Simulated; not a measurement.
## TaF3: the effect of functional

The system is TaF3.

```
Ta F
1.0
     3.92704    0.00000    0.00000
     0.00000    3.92704    0.00000
     0.00000    0.00000    3.92704
Ta F
1 3
Direct
  0.00000 0.00000 0.00000
  0.00000 0.00000 0.50000
  0.00000 0.50000 0.00000
  0.50000 0.00000 0.00000
```

The cell isn't the ideal one: volume scaled by 1.02.

Alike in all runs:

| Property | Result |
| --- | --- |
| Program | unnamed code |
| Task | single point |
| Potentials or basis | all-electron LAPW, scalar-relativistic |
| Cutoff | 460 eV (chosen from the basis error) |
| Basis error allowed | 0.002 eV/atom |
| k mesh | 7 × 7 × 7 |
| Occupations | fermi-dirac, width 0.05 eV |
| Spin | no spin polarisation |

| functional | pressure (GPa) |
| --- | --- |
| LDA | ? |
| PBEsol | 16.7 |
| r2SCAN | 18.4 |

Task: What does the run with functional LDA give?

Result: Pressure 12.0 GPa.

Wall times with 4 atoms in the input: LDA single point, 12 s; r2SCAN single point, 16 s; PBEsol single point, 18 s. They ran on 2 threads of Arm Neoverse V2. This isn't a like-for-like benchmark. The hosts were shared, and the program was a development build.
